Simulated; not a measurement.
AlAu₂: how the free axis answers a strain

AlAu₂, I4/mmm, a = 3.369 Å, c = 8.906 Å. The structure is a Materials Project entry; whether it is the stable form wasn't checked. The program: PBE, PAW, 420 eV, Γ-centred 10×10×4 mesh on 6 atoms, Gaussian smearing 0.10 eV; no spin polarisation. Series: biaxial strain in the a-b plane, c and atoms relaxed; x is the strain in per cent. y is the change of c in per cent of 8.906 Å.

| x (%) | y (%) |
| --- | --- |
| -4.5 | 7.86 |
| -3.0 | 4.29 |
| -1.5 | 1.97 |
| 0.0 | 0.00 |
| 1.5 | ? |
| 3.0 | -4.02 |
| 4.5 | -5.76 |

Problem. Fit y = c1 x + c2 x² to the other rows, say what c1 measures, and predict the missing y.

Solution. Least squares on the rows shown. y = −1.465 x + 0.04502 x². With no stress along c, c1 = −2C13/C33 = -1.465. At −2 the volume would not change at all; a value this near to it means that the crystal resists a change of volume much more than one of shape. With a term in x³ added, the coefficient of x becomes -1.264, 14 % less, which shows how far this figure hangs on the form. At x = 1.5 the fit asked for gives -2.10 %. The run gave -2.01 %, so the fit is 0.09 % too low, within the rms miss on the fitted rows (0.32 %).

Spin–orbit coupling is left out, which can shift energies with elements as heavy as these.

Wall times with 6 atoms in the input, where recorded: PBE single point, 14 s; PBE cell relaxation (6 runs), 51 s to 1.7 min each. They ran on one thread (processor not recorded). Launch command of the longest: `dft run input.yaml --threads 1 --pin off --max-ram 1331MiB --backend cpu --events-out ev --progress --plain --runs-dir out`. Each time covers all that its run computed. The program was a development build.
